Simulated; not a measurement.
# How much do the gradients of CO2 depend on the method?

Cell: a Materials Project structure (computed, not necessarily an observed phase).

Space group P4_12_12 (No. 92); a = 5.0693, c = 7.2320 Å.

| site | Wyckoff | site symmetry | x | y | z |
| --- | --- | --- | --- | --- | --- |
| C | 4a | ..2 | 0.9888 | 0.0112 | 0.7500 |
| O | 8b | 1 | 0.6750 | 0.3476 | 0.4927 |

One atom of each set is listed.

First run. The numbers come from a DFT calculation (PBE, plane waves and PAW, scalar-relativistic, 420 eV cutoff, Γ-centred 5×5×4 k-points, Fermi–Dirac smearing 0.02 eV).

```json
{"site": "C", "V_zz (10²¹ V/m²)": "-2.86", "η": "0.04"}
{"site": "O", "V_zz (10²¹ V/m²)": "7.49", "η": "0.08"}
```

Second run. The same atoms and settings, except that the gradients are read without the response of the frozen cores to their surroundings (frozen_core: stored), which the first run includes.

Question: Given the first result, estimate the second.

Answer: 

| site | V_zz | η | change of V_zz |
| --- | --- | --- | --- |
| C | -2.59 | 0.04 | +0.27 |
| O | 7.83 | 0.08 | +0.34 |

The largest change of V_zz is on O, from 7.49 to 7.83. In per cent, |V_zz| changes by -9 on C, +4 on O (all sites that start above 0.5).

The largest force is 0.6 eV/Å, so the atoms aren't at the calculated equilibrium and relaxing them would move these values.

Two timed runs behind this (inputs of 12 atoms) took 20 s of wall time each, on one thread of Arm Neoverse V1. Launch command: `dft run input.yaml --threads 1 --pin off --max-ram 2560MiB --backend cpu --events-out ev --progress --plain --runs-dir out`. The hosts were shared, so the times are rough. The program was a development build.
